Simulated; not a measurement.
# SnP: how well frozen cores do, part 2 of 2

The same cell of SnP is computed with LAPW, all electrons, frozen-core PAW and all-electron PAW on datasets made for the crystal, to set the results side by side.

DFT PBEsol; a database cell (COD). «Crystal datasets» are all-electron PAW datasets made for this crystal. Earlier steps stand in the parts before.

**3. Frozen-core PAW**

Contents of input.yaml:

```yaml
crystal:
  lattice:
    - [-1.9155, 1.9155, 2.9815]
    - [1.9155, -1.9155, 2.9815]
    - [1.9155, 1.9155, -2.9815]
  atoms:
    - { symbol: Sn, position: [0.0, 0.0, 0.0] }
    - { symbol: P, position: [0.428, 0.428, 0.0] }
kpoints:
  mp_grid: { grid: [13, 13, 13] }
  band_path:
    path:
      - [0.0, 0.0, 0.0]
      - [0.0, 0.0, 0.5]
      - [0.25, 0.25, 0.25]
      - [0.0, 0.5, 0.0]
      - [0.0, 0.0, 0.0]
      - [0.5, 0.5, -0.5]
      - [0.3531893066, 0.6468106934, -0.3531893066]
      - [-0.3531893066, 0.3531893066, 0.3531893066]
      - [0.0, 0.0, 0.0]
    npoints: 14
scf:
  occupations: { method: fermi_dirac, width: 0.05 }
hamiltonian:
  xc: pbesol
  pseudopotentials: { kind: paw }
output:
  forces: true
  stress: true
  eigenvalues: true
  efg: { contact_densities: true }
  populations: true
  bader: true
  dos: { projected: true, de: 0.2, e_range: [-14, 8] }
  write_density: true
  write_potential: true
  elf: true
  volumetric_format: npy
```

Command:

```sh
$ dft run input.yaml --threads 1 --pin off --max-ram 3072MiB --backend cpu --events-out ev --progress --plain --runs-dir out
```

Log:

```text
Sn: output.efg is read without spin–orbit coupling, which moves field gradients at and beside such atoms by some per cent and up to a factor of two; PAW files take it under magnetization.noncollinear and magnetization.spin_orbit
Engine: dft
Pseudopotentials: kind: paw
Pseudopotential: Sn, paw, valence charge 14, recommended cutoff 420 eV (normal)
Pseudopotential: P, paw, valence charge 5, recommended cutoff 420 eV (normal)
Functional definition: PBEsol
  exchange = pbesol_x
  correlation = pbesol_c
Crystal: 2 atoms, lattice volume = 43.758 Å³
Basis set: ecut = 420 eV, 869 PW (Γ), exchange–correlation on 54×54×54 points (8 copies of the dense FFT grid, shifted against one another)
Bands: 14, of which v1, the nominal top of the filled ones, is band 10 counted from 1 (9 counted from 0)
Symmetry: 8 space group operations
Space group: I4mm (ITA 107), of the structure as read, at distance tolerance 3.5e-5 Å
k-points: 196 of 2197 (time reversal used)
Non-local potential: Sn, projectors of the file, l = 0: 2, l = 1: 2, l = 2: 2, l = 3: 2
Non-local potential: P, projectors of the file, l = 0: 2, l = 1: 2, l = 2: 2
PAW form: soft (Blöchl's): semilocal exchange-correlation on the pseudo side does not see the compensation charge
PAW frozen core: Sn, regenerated for the run's functional, and the local potential with it (the file was generated under x = pbe(κ = 0.804, μ = 0.2195149727645171), c = pbe(β = 0.06672455060314922))
PAW frozen core: P, regenerated for the run's functional, and the local potential with it (the file was generated under x = pbe(κ = 0.804, μ = 0.2195149727645171), c = pbe(β = 0.06672455060314922))
PAW one-centre angular grid: Sn, 590 points (default); XC on 64 Gauss nodes
PAW one-centre angular grid: P, 110 points (default); XC on 64 Gauss nodes
Initial density: superposition of atomic densities (neutral atoms: chi_scale 0, normalization atom), corrected by the library's trained network
Initial wavefunctions: pseudopotential atomic-orbital guess
Functional: x = pbesol(κ = 0.804, μ = 0.12345679012345678), c = pbesol(β = 0.046)
SCF iter   1: F=—  HF=-6689.932370 eV  |F-HF|=—  |Δ(HF+E_count)|=         —  Δρ=4.55e-3  dr2=1.51e-2  ethr=1.77e-3  ⟨swp⟩=6.4  Hψ=17619  notcnv=0
preconditioner: auto → Kerker (q_TF=auto, 2.374 Å⁻¹)  [metal: Δε(μ)=0.027 eV  Ē_g=18.340 eV  σ=0.050 eV  W_gap=0.13  n_scr=14 (ndim 8)  ℏωp=24.5 eV  f_vac=0.000  D(μ)=0.42/eV (n_scr^D=0)]
SCF iter   2: F=—  HF=-6689.927629 eV  |F-HF|=—  |Δ(HF+E_count)|=   4.74e-3  Δρ=2.58e-3  dr2=4.49e-3  ethr=7.95e-5  ⟨swp⟩=2.0  Hψ=4923  notcnv=0
SCF iter   3: F=—  HF=-6689.926306 eV  |F-HF|=—  |Δ(HF+E_count)|=   1.32e-3  Δρ=7.56e-4  dr2=1.47e-4  ethr=2.36e-5  ⟨swp⟩=2.8  Hψ=4703  notcnv=0
SCF iter   4: F=—  HF=-6689.926228 eV  |F-HF|=—  |Δ(HF+E_count)|=   7.74e-5  Δρ=3.23e-4  dr2=3.12e-5  ethr=7.74e-7  ⟨swp⟩=2.1  Hψ=4358  notcnv=0
SCF iter   5: F=—  HF=-6689.926230 eV  |F-HF|=—  |Δ(HF+E_count)|=   1.70e-6  Δρ=1.02e-4  dr2=4.10e-6  ethr=1.64e-7  ⟨swp⟩=2.0  Hψ=4434  notcnv=0
SCF iter   6: F=—  HF=-6689.926229 eV  |F-HF|=—  |Δ(HF+E_count)|=   1.16e-6  Δρ=2.54e-5  dr2=3.31e-7  ethr=2.16e-8  ⟨swp⟩=2.2  Hψ=4565  notcnv=0
SCF iter   7: F=-6689.926229 eV  HF=-6689.926229 eV  |F-HF|=6.04e-9  |Δ(HF+E_count)|=   4.04e-8  Δρ=4.36e-6  dr2=9.03e-9  ethr=5.26e-10  ⟨swp⟩=10.9  Hψ=19940  notcnv=0
SCF 1 converged in 7 iterations: F = -6689.926229 eV  dr2 = 9.03e-9
NSCF: frozen V_eff on 113 k-points
SCF converged after 7 iterations
Free energy (F): -6689.926229 eV
Harris-Foulkes:  -6689.926229 eV  (|F-HF|=6.04e-9)
Internal energy: -6689.922499 eV  (E = F + TS)
E sigma→0 (E₀):  -6689.924364 eV
Entropy (-TS):   -0.003729 eV (-1.865 meV/atom)
Fermi energy:    9.916035 eV
--- Per-component energies (eV) ---
  E_band       = -75.284969
  E_kinetic    = 257.145954
  E_local      = -981.995071  (includes V_loc(G=0)·N_el)
  E_nonlocal   = 3.911386
  E_hartree    = 583.496125
  E_xc         = -440.195802
  E_vxc        = -157.637027  (∫ρ·V_xc dr)
  E_paw        = -4620.134660  (= ΣΔE_a)
  E_vpaw       = -363.706362  (= ΣTr[D̂ρ^β])
  E_aug_tail   = 0.000003  (compensation charges beyond the density's cutoff)
  E_ewald      = -1492.481370
  E_core_change = 0.330936  (= ΣΔE_core)
  E_smearing   = -0.003729  (= −TS)
  E_closure    = 0.000000  (closes the sum)
  Σ components = -6689.926229   (vs F -6689.926229, Δ=0.00e0)
--- Forces (eV/Å), atoms counted from 1 ---
  atom   1  Sn    -0.00000000     0.00000000    -0.37343443
  atom   2  P      0.00000000     0.00000000     0.37342699
  max |Σ_I F_I| component: 7.44e-6 eV/Å
--- Stress (GPa, compression-positive) ---
       -1.189498       0.000000      -0.000000
        0.000000      -1.189498      -0.000000
       -0.000000       0.000000       2.252354
  P = ⅓ Tr σ = -0.0422 GPa (-0.422 kbar)
--- PAW observables at the nuclei: V_zz in 10²¹ V/m², potentials from the cell's mean, atoms counted from 1 ---
  atom   1  Sn V_zz =    -5.679880   η = 0.0000   by run symmetry: allowed
            electrostatic potential = -8172.927660 V   contact ρ = 1234608.537028 e/Å³
  atom   2  P  V_zz =    -2.112985   η = 0.0000   by run symmetry: allowed
            electrostatic potential = -1497.309252 V   contact ρ = 15967.513440 e/Å³
--- Band table (eV; the first three rows and the last of 196) ---
  k-point 0: bands = ["-11.5595", "-11.5476", "-11.5384", "-11.5234", "-11.5234", "-3.2902", "8.1043", "8.4902", "8.4902", "8.8234", "14.0896", "14.5196", "14.5196", "15.1726"]
  k-point 1: bands = ["-11.5584", "-11.5440", "-11.5407", "-11.5246", "-11.5215", "-3.1819", "6.9444", "8.2806", "8.6250", "9.8362", "13.8209", "14.1583", "14.5792", "15.4871"]
  k-point 2: bands = ["-11.5577", "-11.5455", "-11.5342", "-11.5276", "-11.5165", "-2.8587", "5.8384", "7.7697", "8.1212", "11.1943", "12.9103", "13.4929", "14.3071", "16.0578"]
  k-point 195: bands = ["-11.6004", "-11.5584", "-11.5280", "-11.4882", "-11.4872", "-0.7133", "2.6556", "5.7371", "6.7748", "7.5160", "12.8562", "17.4004", "17.7519", "17.9006"]
--- Löwdin populations: 2 sites ---
  site symbol       q [e]
     0     Sn     13.6663
     1      P      5.2549
  spilling = 0.004146 (of n_electrons = 19.000000)
--- Bader charges: 2 sites ---
  site symbol  charge [e]  shift [e]
     0     Sn      0.8037     0.0008
     1      P     -0.8036     0.0008
  estimated error of the sums over rays = 4.3e-4 e
```

Wall time 26 s (1 thread of Intel Xeon Platinum 8488C (Sapphire Rapids), shared host); peak memory 0.52 GiB.

Read from it: pressure -0.04 GPa; no gap; largest force 0.373 eV/Å; Vzz Sn1 -5.68 (η = 0.00), P2 -2.11 (η = 0.00) (10²¹ V/m²).

```
atom  Bader charge (e)  basin volume (Å³)
 Sn1             +0.80              20.63
  P2             -0.80              23.13
```

The fields are shown in the conventional cell of this run's space group, carried over from its grid by interpolation.

Density in a lattice plane of the grid's cell (edges 3.83 and 5.96 Å, at 0.000 of the third edge), which holds Sn and P.

Ten even steps from '0' (0.04 e/Å³) to '9' (16.62 e/Å³):
```
6420000000000024
2100000000000001
0000000000000000
0000000000000000
0000000000000000
0000000000000000
0000000000000000
0000000000000000
0000000000000000
0000000000000000
0000000000000000
0000000000000000
0000000000000000
0000000000000000
0000000000000000
0000000000000000
0000000000000000
2100000000000001
6420000000000024
9731000000000137
```
Columns run along the first of these edges and rows up along the second, over one cell in 16 and 20 even steps from the bottom left corner. Atoms in the plane (fractional): Sn at (0.00, 0.00), P at (0.00, 0.43).

ELF in the same plane.

Ten even steps from ' ' (0.00) to '@' (0.87):
```
    ..------::......::------..  
..::--------::......::--------::
======----::....  ....::----====
====----::....      ....::----==
::::::....              ....::::
::::::....              ....::::
**++==--::..          ..::--==++
@@%%%%##++--..      ..--++##%%%%
%%@@@@@@##++::..  ..::++##@@@@@@
::==%%@@%%**--......--**%%@@%%==
    ==%%%%##==......==##%%%%==  
    --%%%%**--......--**%%%%--  
==++##%%##++::..  ..::++##%%##++
@@@@@@%%**==::      ::==**%%@@@@
@@@@%%##++::..      ..::++##%%@@
++++++++--::..      ..::--++++++
----------::..      ..::--------
....::----::..      ..::----::..
    ..----::::..  ..::::----..  
      ::----::......::----::    
```
Columns run along the first of these edges and rows up along the second, over one cell in 16 and 20 even steps from the bottom left corner. Atoms in the plane (fractional): Sn at (0.00, 0.00), P at (0.00, 0.43).

Both are smooth fields of the valence electrons: close to the nuclei they are not physical.

Maxima of ELF outside the ion cores: 0.89 on the P–Sn line, 0.9 Å from P; 0.86 in the shell around P, 0.8 Å from P.

**4. All-electron PAW on datasets made for the crystal**

Changes to input.yaml since step 3:

```diff
@@ -21,3 +21,3 @@
       - [0.0, 0.0, 0.0]
-    npoints: 14
+    npoints: 8
 scf:
@@ -26,3 +26,3 @@
   xc: pbesol
-  pseudopotentials: { kind: paw }
+  pseudopotentials: { kind: all_electron, datasets: crystal }
 output:
@@ -32,8 +32 @@
   efg: { contact_densities: true }
-  populations: true
-  bader: true
-  dos: { projected: true, de: 0.2, e_range: [-14, 8] }
-  write_density: true
-  write_potential: true
-  elf: true
-  volumetric_format: npy
```

Command:

```sh
$ dft run input.yaml --threads 1 --pin off --max-ram 3072MiB --backend cpu --events-out ev --progress --plain --runs-dir out
```

Log, shortened:

```text
[...]
Sn: output.efg is read without spin–orbit coupling, which moves field gradients at and beside such atoms by some per cent and up to a factor of two; PAW files take it under magnetization.noncollinear and magnetization.spin_orbit
[...]
Pseudopotentials: kind: all_electron
Pseudopotential: Sn, paw, valence charge 14, recommended cutoff 240 eV (normal), Koelling and Harmon's equation, gaussian nucleus
Pseudopotential: P, paw, valence charge 5, recommended cutoff 240 eV (normal), Koelling and Harmon's equation, gaussian nucleus
Functional definition: PBEsol
[...]
Crystal: 2 atoms, lattice volume = 43.758 Å³
Basis set: ecut = 240 eV, 371 PW (Γ), exchange–correlation on 48×48×48 points (8 copies of the dense FFT grid, shifted against one another)
Bands: 14, of which v1, the nominal top of the filled ones, is band 10 counted from 1 (9 counted from 0)
Symmetry: 8 space group operations
[...]
--- Forces (eV/Å), atoms counted from 1 ---
  atom   1  Sn    -0.00000000    -0.00000000    -0.37173841
  atom   2  P      0.00000000     0.00000000     0.37173627
[...]
--- Stress (GPa, compression-positive) ---
       -1.187784       0.000000      -0.000000
        0.000000      -1.187784      -0.000000
       -0.000000      -0.000000       2.238437
  P = ⅓ Tr σ = -0.0457 GPa (-0.457 kbar)
--- PAW observables at the nuclei: V_zz in 10²¹ V/m², potentials from the cell's mean, atoms counted from 1 ---
  atom   1  Sn V_zz =    -5.697137   η = 0.0000   by run symmetry: allowed
            electrostatic potential = -8170.950279 V   contact ρ = 1234508.324030 e/Å³
  atom   2  P  V_zz =    -2.101723   η = 0.0000   by run symmetry: allowed
            electrostatic potential = -1495.882442 V   contact ρ = 15980.351366 e/Å³
--- Band table (eV; the first three rows and the last of 196) ---
  k-point 0: bands = ["-9.2822", "-9.2688", "-9.2601", "-9.2456", "-9.2456", "-1.0108", "10.3826", "10.7693", "10.7693", "11.1028", "16.3697", "16.8004"]
[...]
```

Run time: 26 s. Hardware: 1 thread of Intel Xeon Platinum 8488C (Sapphire Rapids), shared host; peak memory 0.7 GiB.

In short: pressure -0.05 GPa; no gap; largest force 0.372 eV/Å; Vzz Sn1 -5.70 (η = 0.00), P2 -2.10 (η = 0.00) (10²¹ V/m²).

```
atom  contact density (e/Å³)
 Sn1                 1234508
  P2                15980.35
```

**5. The methods compared**

| method | pressure (GPa) | largest force (eV/Å) | Vzz Sn1 (10²¹ V/m²) | Vzz P2 (10²¹ V/m²) | SCF cycles, all passes |
| --- | --- | --- | --- | --- | --- |
| LAPW | -0.04 | 0.372 | – | – | 9 |
| PAW | -0.04 | 0.373 | -5.68 | -2.11 | 7 |
| crystal datasets | -0.05 | 0.372 | -5.70 | -2.10 | 9 |

**6. Results**

What follows sums up all 2 parts.

| quantity | value |
| --- | --- |
| pressure | LAPW -0.04, PAW -0.04, crystal datasets -0.05 GPa |
| gap (LAPW) | none |
| largest force | LAPW 0.372, PAW 0.373, crystal datasets 0.372 eV/Å |
| Bader charges (PAW) | Sn1 +0.80, P2 -0.80 e |
| highest ELF (PAW) | 0.89, 0.88 Å from P |

In words: The pressure is within half a GPa of zero, so the volume is close to equilibrium at this level. The count of 35 electrons in bands leaves a band partly filled, so there is no gap. Within 0.3 eV of the Fermi level the largest projected share is P 3p (35 %). The projection holds only the free atom's occupied shells (Sn 5s, Sn 5p, P 3s, P 3p in this range). The field gradient at Sn1, the largest by crystal datasets, is -5.68 by PAW and -5.70 by crystal datasets (10²¹ V/m²), within 5 %. Spin–orbit coupling is left out, which moves gradients at and beside heavy atoms by some per cent and at worst by a factor of two. PAW lies less than 0.01 GPa from LAPW in pressure. The forces differ by at most 2 meV/Å in a component, on a largest force of 0.372 eV/Å. LAPW took about 2.2 times as long as PAW (60 s against 26 s, on a shared host and with the outputs that each input asks for).
